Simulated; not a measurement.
**CeCr2Si2C: settings compared**

Run with:

```bash
dft run input.yaml --threads 1 --pin off --max-ram 2560MiB --backend cpu --events-out ev --progress --plain --runs-dir out
```

The input file (plane waves):

```yaml
crystal:
  lattice:
    - [4.021384, 0.0, 0.0]
    - [0.0, 4.021384, 0.0]
    - [0.0, 0.0, 5.296726]
  atoms:
    - { symbol: Ce, position: [0.0, 0.0, 0.0] }
    - { symbol: Si, position: [0.5, 0.5, 0.224] }
    - { symbol: Si, position: [0.5, 0.5, 0.776] }
    - { symbol: Cr, position: [0.0, 0.5, 0.5] }
    - { symbol: Cr, position: [0.5, 0.0, 0.5] }
    - { symbol: C, position: [0.0, 0.0, 0.5] }
  symmetry: { tolerance: 0.0003 }
kpoints:
  mp_grid: { grid: [5, 5, 4], shift: [0, 0, 0] }
magnetization:
  spin_polarized: false
scf:
  occupations: { method: fermi_dirac }
hamiltonian:
  pseudopotentials: { kind: paw }
  xc: r2scan
basis:
  ecutwfc: 500
output:
  forces: true
  stress: true
  eigenvalues: true
relax:
  max_steps: 40
  cell: {}
```

Origin of the cell: a database entry, scaled a little.

The smearing width isn't typed, so it takes its default of 0.1 eV.

Output of this run (shortened):

```
band count auto-derived: 36 (N_el = 52.0; filled up to band 26; 32 by the electrons, moments and atoms)
Pseudopotentials: kind: paw
Pseudopotential: Ce, paw, valence charge 12, recommended cutoff 500 eV (meta_gga), Ce.paw
Pseudopotential: Si, paw, valence charge 4, recommended cutoff 500 eV (meta_gga), Si.paw
Pseudopotential: Cr, paw, valence charge 14, recommended cutoff 500 eV (meta_gga), Cr.paw
Pseudopotential: C, paw, valence charge 4, recommended cutoff 500 eV (meta_gga), C.paw
Functional definition: r2SCAN
  exchange = r2scan_x(k0 = k0, k1 = k1, a1 = a1)
  correlation = r2scan_c
this run first makes a single point of its starting geometry, whose open f shells choose their order, for its own SCFs to start from. `scf.lower_state_search: off` leaves that single point out
Crystal: 6 atoms, lattice volume = 85.656 Å³
[… 17 lines left out …]
Initial density: superposition of atomic densities (chi_scale 0.1, normalization cell, long waves kept (reshape's long-wave potential 0.01 eV rms))
Functional: x = r2scan, c = r2scan; τ floored in thin density (d = 2e-4 eV/Å³)
SCF iter   1: F=—  HF=-14897.136695 eV  Δρ=2.62e-1  dr2=6.62e1  dr2_τ=1.63e0
SCF iter   2: F=—  HF=-14896.078980 eV  Δρ=2.76e-1  dr2=7.92e1  dr2_τ=3.42e0  defer=1
SCF iter   3: F=—  HF=-14888.086102 eV  Δρ=7.37e-2  dr2=3.57e0  dr2_τ=1.87e-1  defer=16
SCF iter   4: F=—  HF=-14887.680281 eV  Δρ=6.20e-2  dr2=4.21e0  dr2_τ=1.12e-1
SCF iter   5: F=—  HF=-14887.689153 eV  Δρ=2.33e-2  dr2=5.54e-1  dr2_τ=1.56e-2
[… 8 lines left out …]
SCF iter  14: F=—  HF=-14887.431203 eV  Δρ=7.36e-5  dr2=5.00e-6  dr2_τ=2.43e-7
SCF iter  15: F=—  HF=-14887.431175 eV  Δρ=1.67e-5  dr2=1.86e-7  dr2_τ=2.06e-8
SCF iter  16: F=—  HF=-14887.431175 eV  Δρ=1.06e-5  dr2=1.23e-7  dr2_τ=4.13e-9
SCF iter  17: F=—  HF=-14887.431175 eV  Δρ=2.23e-6  dr2=9.33e-9  dr2_τ=3.31e-10
SCF iter  18: F=-14887.431175 eV  HF=-14887.431175 eV  Δρ=9.09e-7  dr2=1.12e-9  dr2_τ=9.48e-11
relax step   1: F+E_penalty+E_count = -14887.431175 eV  Δ(F+E_penalty+E_count) = +0.000e0 eV  max|allowed force component| = 5.981e-1 eV/Å  Δτ_max = 0.0000 Å  P = -6.075 GPa  Ω = 85.656 Å³  ( […]
relax step   2: F+E_penalty+E_count = -14887.502378 eV  Δ(F+E_penalty+E_count) = -7.120e-2 eV  max|allowed force component| = 3.188e-1 eV/Å  Δτ_max = 0.0141 Å  P = -0.085 GPa  Ω = 82.717 Å³ […]
relax step   3: F+E_penalty+E_count = -14887.508296 eV  Δ(F+E_penalty+E_count) = -5.918e-3 eV  max|allowed force component| = 1.291e-1 eV/Å  Δτ_max = 0.0088 Å  P = +0.246 GPa  Ω = 82.634 Å³ […]
relax step   4: F+E_penalty+E_count = -14887.509370 eV  Δ(F+E_penalty+E_count) = -1.074e-3 eV  max|allowed force component| = 1.862e-2 eV/Å  Δτ_max = 0.0069 Å  P = +0.053 GPa  Ω = 82.750 Å³ […]
relax step   5: F+E_penalty+E_count = -14887.509393 eV  Δ(F+E_penalty+E_count) = -2.338e-5 eV  max|allowed force component| = 1.409e-4 eV/Å  Δτ_max = 0.0013 Å  P = +0.001 GPa  Ω = 82.777 Å³ […]
relax step   6: F+E_penalty+E_count = -14887.508543 eV  Δ(F+E_penalty+E_count) = +8.496e-4 eV  max|allowed force component| = 2.847e-4 eV/Å  Δτ_max = 0.0000 Å  P = -0.001 GPa  Ω = 82.777 Å³  stress off target by 2.64e-3 GPa […]
SCF 7 converged in 8 iterations: F = -14887.508543 eV  dr2 = 1.76e-11
basis re-selected at this cell: Δ(F+E_penalty+E_count) = +8.496e-4 eV, ΔP = -0.003 GPa vs the last step (what re-selecting the basis moved, of the pressure what is left beyond the Pulay corre […]
SCF converged after 8 iterations
Free energy (F): -14887.508543 eV
Harris-Foulkes:  -14887.508543 eV  (|F-HF|=3.64e-12)
Internal energy: -14887.340947 eV  (E = F + TS)
E sigma→0 (E₀):  -14887.424745 eV
Entropy (-TS):   -0.167596 eV (-27.933 meV/atom)
Fermi energy:    15.141172 eV
--- Per-component energies (eV) ---
  E_band       = -348.106274
  E_kinetic    = 1242.591350
  E_local      = -4253.315765  (includes V_loc(G=0)·N_el)
  E_nonlocal   = 179.084805
  E_hartree    = 1872.751482
  E_xc         = -653.332689
  E_vxc        = -855.184040  (∫ρ·V_xc dr)
  E_paw        = -9036.162870  (= ΣΔE_a)
  E_vpaw       = -454.739936  (= ΣTr[D̂ρ^β])
  E_aug_tail   = 0.000433  (compensation charges beyond the density's cutoff)
  E_vtau       = 47.953652  (kinetic-family band-sum trace: ∫τ·v_τ [+ j·A + Jᵃ·Aᵃ] dr)
  E_ewald      = -4238.317775
  E_core_change = -0.639918  (= ΣΔE_core)
  E_smearing   = -0.167596  (= −TS)
  Σ components = -14887.508543   (vs F -14887.508543, Δ=0.00e0)
--- Forces (eV/Å), atoms counted from 1 ---
  atom   1  Ce    -0.000000    -0.000000     0.000000
  atom   2  Si     0.000000     0.000000    -0.000285
  atom   3  Si     0.000000     0.000000     0.000285
  atom   4  Cr     0.000000     0.000000     0.000000
  atom   5  Cr     0.000000     0.000000     0.000000
  atom   6  C     -0.000000    -0.000000     0.000000
  max |Σ_I F_I| component: 0.0 eV/Å
--- Stress (GPa, compression-positive) ---
       -0.002638       0.000000       0.000000
        0.000000      -0.002638       0.000000
        0.000000       0.000000       0.000791
  P = ⅓ Tr σ = -0.0015 GPa (-0.015 kbar)
--- Relaxed structure (5 steps of the walk, 5 accepted, 1 SCFs on fresh bases) ---
  F+E_penalty+E_count = -14887.508543 eV   max|allowed force component| = 2.847e-4 eV/Å   (the final SCF, on the basis selected at the relaxed cell)
  cell:  # Å, volume = 82.7772 Å³
    - [3.970370, 0.0, 0.0]
    - [0.0, 3.970370, 0.0]
    - [0.0, 0.0, 5.251084]
  atoms:
    - { symbol: Ce, position: [0.0, 0.0, 0.0] }
    - { symbol: Si, position: [0.5, 0.5, 0.229877] }
    - { symbol: Si, position: [0.5, 0.5, 0.770123] }
    - { symbol: Cr, position: [0.0, 0.5, 0.5] }
    - { symbol: Cr, position: [0.5, 0.0, 0.5] }
    - { symbol: C, position: [0.0, 0.0, 0.5] }
```

The same input was run again with these changes:

1. `hamiltonian.xc` r2scan → revpbe; `hamiltonian.dispersion` default → d4
2. `hamiltonian.hubbard` default → { sites: [{ species: Cr, l: d, u_eff: 5.0 }], double_counting: fll }; `scf.algorithm` default → density_mixing
3. `kpoints.mp_grid.grid` [5, 5, 4] → [4, 4, 3]; `scf.initial_density.chi_scale` default → 0.1

| run | end | SCF iterations | volume (Å³/atom) | max force component (eV/Å) | moment (μB) | ΔE(σ→0) (meV/atom) |
| --- | --- | --- | --- | --- | --- | --- |
| base | converged | 61 | 13.80 | 0.000 | – | 0 |
| 1 | converged | 38 | 13.48 | 0.001 | – | – |
| 2 | converged | 83 | 14.26 | 0.001 | – | – |
| 3 | converged | 60 | 13.79 | 0.000 | – | -1.41 |

Energies are compared only where functional, datasets, charge and starting cell are the same.

Caveats of the base run: f shells without a U or exact exchange are poorly placed; no spin polarisation, so a magnetic state may lie lower; no spin-orbit coupling, though heavy elements are present; the k mesh is coarse if the cell is a metal; the relaxation held the start's symmetry, so the end may be a saddle point.

Run 1: forces of this functional can be a tenth off on datasets made under PBE.

The base run took 84 s on 1 thread of Arm Neoverse V1, on a shared host, peak memory 0.58 GiB, from the program's own first density.
